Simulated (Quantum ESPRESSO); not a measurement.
SnAs: relaxation of cell and atoms with PBEsol

The system is SnAs.

```xyz
2
Lattice="0.0000 2.8405 2.8405 2.8405 0.0000 2.8405 2.8405 2.8405 0.0000" Properties=species:S:1:pos:R:3 pbc="T T T"
Sn    0.0000    0.0000    0.0000
As    2.8405    2.8405    2.8405
```

```json
{
 "Program": "Quantum ESPRESSO 7.5",
 "Task": "relaxation of cell and atoms",
 "Functional": "PBEsol",
 "Potentials or basis": "SSSP 1.3 efficiency PBE",
 "Cutoff": "939 eV",
 "Density cutoff": "7510 eV",
 "k mesh": "8 × 8 × 8",
 "Occupations": "fermi-dirac, width 0.05 eV",
 "Spin": "no spin polarisation",
 "Target pressure": "10 GPa",
 "Mixing beta": "0.5",
 "Most SCF iterations": "120",
 "SCF threshold": "4e-10 Ry",
 "Most ionic steps": "40",
 "Forc conv thr": "0.0004 Ry/bohr",
 "Etot conv thr": "1e-05 Ry",
 "Ion dynamics": "bfgs",
 "Cell dynamics": "bfgs",
 "Press conv thr": "0.3 kbar"
}
```

The relaxed volume is 21.00 Å³/atom and the relaxed cell is a = 3.902 Å, b = 3.902 Å, c = 3.902 Å, α = 60.00°, β = 60.00°, γ = 60.00°. The space group after relaxing (to 0.05 Å) is Fm-3m (No. 225). The energy change on relaxing (the enthalpy is what falls) is +64.7 meV/atom. The ionic steps are 5, the pressure after relaxing is 10.0 GPa and the band gap on the k mesh is none (metal or under the smearing width).

The path:
```csv
step,energy change (eV),largest force (eV/Å),pressure (GPa),volume (Å³)
1,0.0000,0.0000,1.54,45.84
2,0.0406,0.0000,5.31,43.89
3,0.1505,0.0000,10.93,41.68
4,0.1278,0.0000,9.93,42.03
5,0.1293,0.0000,10.00,42.01
```

Final structure:
```
Sn As
1.0
     0.00000    2.75908    2.75908
     2.75908    0.00000    2.75908
     2.75908    2.75908    0.00000
Sn As
1 1
Direct
  0.00000 0.00000 0.00000
  0.50000 0.50000 0.50000
```

Levels at points of the mesh, in eV from the Fermi level:
| k point | band 6 | band 7 | band 8 | band 9 | band 10 | band 11 | band 12 | band 13 | band 14 | band 15 |
| --- | --- | --- | --- | --- | --- | --- | --- | --- | --- | --- |
| (0.00, 0.00, 0.00) | -14.05 | -1.78 | -1.17 | -1.17 | -1.17 | 6.03 | 6.03 | 6.03 | 6.10 | 6.10 |
| (0.00, 0.00, -0.50) | -11.58 | -9.09 | -0.64 | -0.64 | 0.99 | 1.35 | 1.35 | 3.03 | 10.53 | 11.46 |
| (0.00, -0.50, -0.50) | -10.82 | -6.58 | -5.43 | -3.71 | -3.71 | 2.40 | 8.52 | 8.52 | 10.18 | 12.45 |

Run time: 2.1 min on 1 thread of Arm Neoverse V2, with other jobs on the host, peak memory 0.29 GiB.

Caveat: the potentials were made for another functional, which shifts forces and pressure.
